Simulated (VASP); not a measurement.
Set up this calculation in VASP 6.6.1, as the native input.

* Task: single point
* Functional: PBEsol
* Potentials or basis: VASP PAW PBE potentials, release 64 (Y_sv, N)
* Cutoff: 520 eV
* k mesh: 12 × 12 × 8
* Occupations: gaussian, width 0.05 eV
* Spin: no spin polarisation
* Dipole correction: no
* Further INCAR settings: ALGO = Fast; EDIFF = 1e-06; NBANDS = 24

The structure of YN lies in POSCAR:

```
YN
1.0
    3.8841334078      0.0045650536      0.0062617991
   -1.9381132515      3.3393993182     -0.0139066812
    0.0076412427     -0.0151838887      4.7515219042
Y N
2 2
Direct
    0.3218862061      0.6585006174      0.7655684755
    0.6578232331      0.3280626961      0.2405635768
    0.3444573545      0.6707854246      0.2493143785
    0.6758332063      0.3426512619      0.7445535691
```

The cell comes from a database or a generator and needn't be the stable form of this composition.

The cell isn't the ideal one: all atoms moved at random, cell strained at random.

The input as run:

INCAR

```
ALGO = Fast
EDIFF = 1E-6
ENCUT = 520
GGA = PS
ISIF = 2
ISMEAR = 0
LASPH = True
LCHARG = False
LREAL = False
LWAVE = False
NBANDS = 24
NELM = 100
PREC = Accurate
SIGMA = 0.05
```

KPOINTS

```
k-points
0
Gamma
  12 12 8
```

Potentials or basis: VASP PAW PBE potentials, release 64 (Y_sv, N).

The run is started by

```sh
$ cat potpaw_PBE.64/Y_sv/POTCAR potpaw_PBE.64/N/POTCAR > POTCAR
$ mpirun -np 1 vasp_std > vasp.out
```

It gave:

- Pressure: 14.3 GPa
- Largest force: 1.758 eV/Å
- Band gap on the k mesh: 0.63 eV, indirect (least direct gap 0.77 eV)

Caveat: the PAW data sets were made with another functional, which shifts forces and pressure a little.

Run time: 12 min on 1 thread of Intel(R) Xeon(R) 6975P-C (Granite Rapids), with other jobs on the host, peak memory 0.83 GiB.
